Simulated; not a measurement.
**TiNi: one candidate structure**

Aim: relax TiNi from this start, structure reported for this formula (Pm-3m, No. 221), and see where it ends.

Computed with an electronic-structure code (DFT PBE, scalar-relativistic, plane waves, PAW, unless a step's input says otherwise).

### 1 The system as given

Symmetry: Pm-3m, No. 221, cubic system. Conventional cell: a = 3.015 Å, b = 3.015 Å, c = 3.015 Å, α = 90.00°, β = 90.00°, γ = 90.00°. Ti (site symmetry m-3m) is surrounded by 8 Ni at 2.61 Å. Ni (site symmetry m-3m) has 8 Ti at 2.61 Å as nearest neighbours.

As a file:

```cif
data_structure
_symmetry_space_group_name_H-M 'P 1'
_symmetry_Int_Tables_number 1
_cell_length_a 3.0150
_cell_length_b 3.0150
_cell_length_c 3.0150
_cell_angle_alpha 90.000
_cell_angle_beta 90.000
_cell_angle_gamma 90.000
_cell_volume 27.41
loop_
_atom_site_label
_atom_site_type_symbol
_atom_site_fract_x
_atom_site_fract_y
_atom_site_fract_z
_atom_site_occupancy
Ti1 Ti 0.50000 0.50000 0.50000 1
Ni1 Ni 0.00000 0.00000 0.00000 1
```

### 2 Quick check of gap, pressure and forces

File input.yaml:

```yaml
crystal:
  lattice:
    - [3.015, 0.0, 0.0]
    - [0.0, 3.015, 0.0]
    - [0.0, 0.0, 3.015]
  atoms:
    - { symbol: Ti, position: [0.5, 0.5, 0.5] }
    - { symbol: Ni, position: [0.0, 0.0, 0.0], spin: 2.0 }
basis:
  ecutwfc: 420
kpoints:
  mp_grid: { grid: [6, 6, 6] }
hamiltonian:
  xc: pbe
scf:
  occupations: { method: gaussian, width: 0.1 }
  lower_state_search: "off"
output:
  forces: true
  stress: true
  eigenvalues: true
  populations: true
magnetization:
  spin_polarized: true
```

Launch:

```sh
> dft run input.yaml --threads 1 --pin off --max-ram 2560MiB --backend cpu --events-out ev --progress --plain --runs-dir out
```

Standard output, cut to the lines that bear on the results:

```text
[...]
SCF converged after 17 iterations
Magnetization: 0.6608 μB (15.3304 up, 14.6696 down)
Absolute magnetization: 0.6620 μB (∫|ρ↑−ρ↓|, with the PAW one-centre terms)
Spin contamination: 0.0011 ħ² per cell (⟨S²⟩ above its minimum at these occupations)
Per-site moments (μB) at R_I (Å): [(0.31893824412826854, 1.077064969369159), (0.23770712045252032, 1.077064969369159)]
Free energy (F): -8340.093939 eV
[...]
E sigma→0 (E₀):  -8340.086561 eV
Entropy (-TS):   -0.014757 eV (-7.379 meV/atom)
Fermi energy:    15.998773 eV
[...]
--- Forces (eV/Å), atoms counted from 1 ---
  atom   1  Ti     0.00000000    -0.00000000     0.00000000
  atom   2  Ni    -0.00000000     0.00000000     0.00000000
[...]
--- Stress (GPa, compression-positive) ---
       -0.331542       0.000000       0.000000
        0.000000      -0.331542       0.000000
        0.000000       0.000000      -0.331542
  P = ⅓ Tr σ = -0.3315 GPa (-3.315 kbar)
--- Band table (eV; the first three rows and the last of 40) ---
  k-point 0 ↑: bands = ["-87.6576", "-48.0397", "-48.0397", "-48.0397", "-41.3186", "-17.4382", "-17.4382", "-17.4382", "8.1536", "12.0488", "12.0488", "13.9646", "13.9646", "13.9646", "16.2319", "16.2319", "18.3846", "18.3846", "18.3846", "24.3802"]
[...]
--- Löwdin populations: 2 sites ---
  site symbol       q [e]    m [muB]
     0     Ti     11.8479     0.4492
     1     Ni     17.7895     0.2025
  spilling = 0.012087 (of n_electrons = 30.000000)
```

Wall time 3.1 s (1 thread of Arm Neoverse V2, shared host); peak memory 0.28 GiB.

Per atom:

```csv
atom,moment in the atom's sphere (μB),Löwdin electrons
Ti1,0.32,11.85
Ni2,0.24,17.79
```

The Löwdin counts miss 0.36 of the 30 electrons, which the atomic orbitals do not span, so they are no charges.

The probe gives pressure -0.3 GPa, largest force 0.00 eV/Å, gap on this mesh none (metal). The gap decides the next run's mesh: 18×18×18 points.

### 3 The relaxation

File input.yaml:

```yaml
crystal:
  lattice:
    - [3.015, 0.0, 0.0]
    - [0.0, 3.015, 0.0]
    - [0.0, 0.0, 3.015]
  atoms:
    - { symbol: Ti, position: [0.5, 0.5, 0.5], spin: 0.35 }
    - { symbol: Ni, position: [0.0, 0.0, 0.0], spin: 0.26 }
basis:
  ecutwfc: 420
kpoints:
  mp_grid: { grid: [18, 18, 18] }
hamiltonian:
  xc: pbe
scf:
  occupations: { method: gaussian, width: 0.1 }
output:
  forces: true
  stress: true
  eigenvalues: true
  populations: true
magnetization:
  spin_polarized: true
relax:
  adjacent_minimum: "off"
  f_tol: 0.01
  max_steps: 80
  cell: { stress_tol: 0.05 }
```

Launch:

```sh
> dft run input.yaml --threads 1 --pin off --max-ram 2560MiB --backend cpu --events-out ev --progress --plain --runs-dir out
```

Standard output, cut to the lines that bear on the results:

```text
Warning: RAYON_NUM_THREADS=1 ignored (pool sized by the plan → 1); use --threads N
[...]
Pseudopotentials: kind: paw
Pseudopotential: Ti, paw, valence charge 12, recommended cutoff 420 eV (normal), Ti.paw
Pseudopotential: Ni, paw, valence charge 18, recommended cutoff 420 eV (normal), Ni.paw
Functional definition: PBE
[...]
Crystal: 2 atoms, lattice volume = 27.407 Å³
Basis set: ecut = 420 eV, 515 PW (Γ), exchange–correlation on 48×48×48 points (8 copies of the dense FFT grid, shifted against one another)
Bands: 20, of which v1, the nominal top of the filled ones, is band 15 counted from 1 (14 counted from 0)
Symmetry: 48 space group operations
Space group: Pm-3m (ITA 221), of the structure as read, at distance tolerance 3.0e-5 Å
Magnetic group: BNS 221.92 (UNI 1594), of the structure as read, at distance tolerance 3.0e-5 Å
k-points: 220 of 5832
[...]
Starting moments: Σ|m| = 0.61 μB on 2 of 2 sites
[...]
WARN: the starting moments were not kept: the SCF closed with an absolute magnetisation of 2.6e-6 μB, where they sum to 0.61 μB in size (2 sites). That is at most 0.1 of that sum. Measured as dr2_m measures the in/out step, that magnetisation stands 2.0e-12 eV from none, at or under the [...]
  atom   1  Ti    -0.00000000    -0.00000000     0.00000000
  atom   2  Ni     0.00000000     0.00000000    -0.00000000
[...]
--- Stress (GPa, compression-positive) ---
        0.024473      -0.000000       0.000000
       -0.000000       0.024473      -0.000000
        0.000000      -0.000000       0.024473
  P = ⅓ Tr σ = 0.0245 GPa (0.245 kbar)
--- Band table (eV; the first three rows and the last of 440) ---
[... band rows left out ...]
[...]
--- Relaxed structure (2 steps of the walk, 2 accepted, 1 SCFs on fresh bases) ---
  F+E_penalty+E_count = -8340.11493994 eV   max|allowed force component| = 2.416e-30 eV/Å   (the final SCF, on the basis selected at the relaxed cell)
  cell:  # Å, volume = 27.2872 Å³
    - [3.0105980556633503, 2.407412430484045e-35, 1.6049416203226965e-35]
    - [2.407412430484045e-35, 3.0105980556633503, 0.0]
    - [1.6049416203226965e-35, 0.0, 3.0105980556633503]
  atoms:
    - { symbol: Ti, position: [0.5, 0.5, 0.5] }
    - { symbol: Ni, position: [1.0396854401966057e-37, 6.238112641179635e-38, -4.1587417607864233e-38] }
--- Löwdin populations: 2 sites ---
  site symbol       q [e]    m [muB]
     0     Ti     11.8467     0.0000
     1     Ni     17.7859     0.0000
  spilling = 0.012246 (of n_electrons = 30.000000)
```

Run time: 56 s. Hardware: 1 thread of Arm Neoverse V2, shared host; peak memory 0.49 GiB.

Relaxation path:

| step | energy from step 1 (eV/cell) | largest force component (eV/Å) | pressure (GPa) | volume (Å³) |
| --- | --- | --- | --- | --- |
| 1 | 0.0000 | 0.0000 | -0.67 | 27.41 |
| 2 | -0.0003 | 0.0000 | 0.02 | 27.29 |
| 3 | -0.0002 | 0.0000 | 0.02 | 27.29 |

Step 1 is the start. Step 3 repeats the geometry before it on a plane-wave basis chosen anew for that cell, so its energy need not be comparable with the rows above.

|  | before | after | change |
| --- | --- | --- | --- |
| a (Å) | 3.015 | 3.011 | -0.1 % |
| b (Å) | 3.015 | 3.011 | -0.1 % |
| c (Å) | 3.015 | 3.011 | -0.1 % |
| volume (Å³/atom) | 13.70 | 13.64 | -0.4 % |
| shortest distance (Å) | 2.611 | 2.607 | -0.1 % |
| space group (0.01 Å) | Pm-3m | Pm-3m | same |

The run keeps the 48 symmetry operations of the start, so it could not have lowered the symmetry.

By site:

```csv
atom,Löwdin electrons
Ti1,11.85
Ni2,17.79
```

The Löwdin counts miss 0.37 of the 30 electrons, which the atomic orbitals do not span, so they are no charges.

### 4 Results

Formation energies count from the elements, computed with the same settings in runs not shown here.

| quantity | value |
| --- | --- |
| cell | a = 3.011 Å, b = 3.011 Å, c = 3.011 Å, α = 90.00°, β = 90.00°, γ = 90.00° |
| space group | Pm-3m (No. 221) |
| volume | 13.64 Å³/atom |
| gap on the mesh | none (metal) |
| formation energy from the elements | -0.360 eV/atom |

What this shows: The space group stayed Pm-3m, and from the first guess the volume went from 13.70 to 13.64 Å³/atom. With -0.36 eV/atom it lies under the elements, which doesn't yet make it stable against other compounds of them.
